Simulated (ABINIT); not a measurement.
Set up this calculation in ABINIT 10.8.3 (patched build), as the native input.

| Property | Result |
| --- | --- |
| Task | single point |
| Functional | PBE |
| Potentials or basis | JTH PAW PBE v2.0 |
| Cutoff | 680 eV |
| k mesh | 7 × 7 × 7 |
| Occupations | fermi-dirac, width 0.05 eV |
| Spin | no spin polarisation |
| Fine-grid cutoff | 1278.94 eV |
| Exchange and correlation inside the PAW spheres | full angular mesh (pawxcdev 0, this build's default; the released program takes 1) |

Crystal: TlCl.

```
Tl Cl
1.0
     0.00000    3.21955    3.21955
     3.21955    0.00000    3.21955
     3.21955    3.21955    0.00000
Tl Cl
1 1
Direct
  0.99867 0.00773 0.98761
  0.50642 0.50327 0.49415
```

The cell comes from a database or a generator and needn't be the stable form of this composition.

The cell isn't the ideal one: atoms moved at random, drawn with an rms of 0.05 Å.

The input as run:

run.abi

```
# Pseudopotentials
pp_dirpath "./"
pseudos "Tl.GGA_PBE-JTH.xml, Cl.GGA_PBE-JTH.xml"

# Structure
acell 8.6041731616 8.6041731616 8.6041731616
rprim
     0.0000000000     0.7071067812     0.7071067812
     0.7071067812     0.0000000000     0.7071067812
     0.7071067812     0.7071067812     0.0000000000
ntypat 2
znucl 81 17
natom 2
typat 1 2
xred
    -0.0013320000     0.0077330000    -0.0123860000
     0.5064210000     0.5032710000     0.4941530000
chkprim 0
chksymtnons 0
tolsym 1.0e-6

# Plane-wave basis
ecut 25.0
pawecutdg 47.0

# k points
kptopt 1
ngkpt 7 7 7
nshiftk 1
shiftk 0.0 0.0 0.0

# Exchange and correlation
ixc 11

# Bands and occupations
nband 14
occopt 3
tsmear 0.00183747

# SCF cycle
nstep 100
tolvrs 1.0e-9

# Output
iomode 3
prtwf 0
prteig 0
prtebands 0
enunit 2
prtden 1
prtvha 1
prtvclmb 1
prtpot 1
```

Potentials or basis: JTH PAW PBE v2.0.

Command:

```console
$ abinit run.abi > log 2>&1
```

Results of the run:

| Item | Value |
| --- | --- |
| Pressure | 0.6 GPa |
| Largest force | 0.033 eV/Å |
| Band gap on the k mesh | 2.72 eV, direct |
| Valence electrons inside the program's atomic spheres | Tl 10.67; Cl 4.33 |

Caveat: spin-orbit coupling is left out, which as a rule narrows the gap of such compounds by several tenths of an eV; an odd mesh through Γ misses points on the zone boundary, where band edges often lie.

Wall time 3.1 min on 1 thread of Intel(R) Xeon(R) 6975P-C (Granite Rapids) (shared host), peak memory 0.35 GiB.
